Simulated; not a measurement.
## Convergence of YHg

```
Y Hg
1.0
     3.68200    0.00000    0.00000
     0.00000    3.68200    0.00000
     0.00000    0.00000    3.68200
Y Hg
1 1
Direct
  0.50000 0.50000 0.50000
  0.00000 0.00000 0.00000
```

Atoms are numbered in the order listed.

The conventional cell has a = 3.682 Å, b = 3.682 Å, c = 3.682 Å, α = 90.00°, β = 90.00°, γ = 90.00°. Y (atom 1) is surrounded by 8 Hg at 3.19 Å. Around Hg (atom 2) lie 8 Y at 3.19 Å.

The cell is COD entry 1523310, as deposited and not checked against the literature; nothing was relaxed.

Spin polarisation is left out, and whether a magnetic state lies lower isn't shown here.

Spin–orbit coupling is left out, though it moves levels of the heavy atoms by tenths of an eV or more.

Level of theory: DFT, PBE, all-electron LAPW, scalar-relativistic.

Settings: a Γ-centred 11×11×11 k mesh, Fermi–Dirac smearing of 0.08 eV, basis error target 0.25 meV/atom, no spin polarisation. One setting is then changed at a time.

```
         k mesh  free energy less the base's (meV/atom)  P (GPa)  cutoff chosen (eV)
11×11×11 (base)                                     0.0     2.56                 208
          3×3×3                                    18.0     2.23                 208
          6×6×6                                    -6.1     2.45                 208
          8×8×8                                     0.3     2.62                 208
       15×15×15                                    -0.3     2.60                 208
```

Run times: 5 timed runs behind this (inputs of 2 atoms) needed 4.7 to 54 s of wall time each (median 18 s), on one thread (processor not recorded). The program was a development build.
